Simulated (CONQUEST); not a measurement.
## Bi2S2O in CONQUEST: convergence with k mesh

Crystal: Bi2S2O.

```xyz
10
Lattice="3.9541 0.0000 0.0000 0.0000 3.9541 0.0000 0.0000 0.0000 14.0506" Properties=species:S:1:pos:R:3 pbc="T T T"
Bi    1.9673    0.0299    8.3405
Bi    3.9046    1.9813    5.7965
Bi    3.9214    1.9321   12.1744
Bi    1.9418    3.8875    1.9083
S     0.0204    2.0355    9.7223
S     2.0125    0.0614    4.4114
S     1.9981    0.0502   12.5996
S     0.0289    2.0164    1.5413
O     1.9515    2.0816    6.9806
O     3.9006    0.1224    7.0467
```

The cell comes from a database or a generator and needn't be the stable form of this composition.

The cell isn't the ideal one: atoms moved at random.

```yaml
Program: CONQUEST 1.3
Task: convergence study
Functional: PBE
Potentials_or_basis: PseudoDojo NC PBE, DZP, grid cutoff 150 Ha
k_mesh: 1 × 1 × 1
Occupations: fermi-dirac, width 0.05 eV
Spin: no spin polarisation
```

These are the settings of the first run; the series varies k mesh, with any setting tied to it.

Hardware: 1 thread of Intel(R) Xeon(R) 6975P-C (Granite Rapids) (shared host).

Q: The values tried are 1 × 1 × 1, 2 × 2 × 1, 3 × 3 × 1, 4 × 4 × 1, 5 × 5 × 2, 6 × 6 × 2, 7 × 7 × 2, 8 × 8 × 3, 10 × 10 × 3, loosest first. From which on does the gap on the mesh stay within 0.01 eV of the tightest run that finished?

A: From 8 × 8 × 3 on.

| k mesh | energy less the tightest run, at zero smearing (meV/atom) | pressure (GPa) | largest force (eV/Å) | gap on the mesh (eV) | SCF cycles | CPU time (s) | peak memory (GiB) |
| --- | --- | --- | --- | --- | --- | --- | --- |
| 1 × 1 × 1 | 859.95 | 14.36 | 2.834 | 2.113 | 29 | 110 | 1.9 |
| 2 × 2 × 1 | 234.92 | 7.59 | 1.268 | 0.798 | 22 | 94 | 1.9 |
| 3 × 3 × 1 | -14.56 | 4.57 | 1.519 | 1.786 | 26 | 110 | 1.9 |
| 4 × 4 × 1 | 5.16 | 4.86 | 1.492 | 0.890 | 23 | 110 | 1.9 |
| 5 × 5 × 2 | -1.07 | 4.79 | 1.485 | 1.413 | 23 | 150 | 1.9 |
| 6 × 6 × 2 | 0.02 | 4.81 | 1.482 | 0.893 | 23 | 190 | 1.9 |
| 7 × 7 × 2 | -0.02 | 4.80 | 1.483 | 1.156 | 23 | 210 | 1.9 |
| 8 × 8 × 3 | -0.02 | 4.80 | 1.483 | 0.892 | 23 | 280 | 1.9 |
| 10 × 10 × 3 | 0.00 | 4.80 | 1.483 | 0.892 | 23 | 390 | 1.9 |

Against the tightest run, the energy stays within 1 meV/atom from 6 × 6 × 2 on; the pressure stays within 0.1 GPa from 4 × 4 × 1 on; the largest force stays within 0.005 eV/Å from 5 × 5 × 2 on. Meshes of other sizes hit other points, so gaps and Fermi surfaces needn't settle smoothly. The tightest run that finished is the yardstick and may itself not be fully converged.

Caveat, for the tightest run too: spin-orbit coupling is left out, which as a rule narrows the gap of such compounds by several tenths of an eV; an odd mesh through Γ misses points on the zone boundary, where band edges often lie; the basis of atomic orbitals isn't converged, which shifts pressures, moduli and gaps.
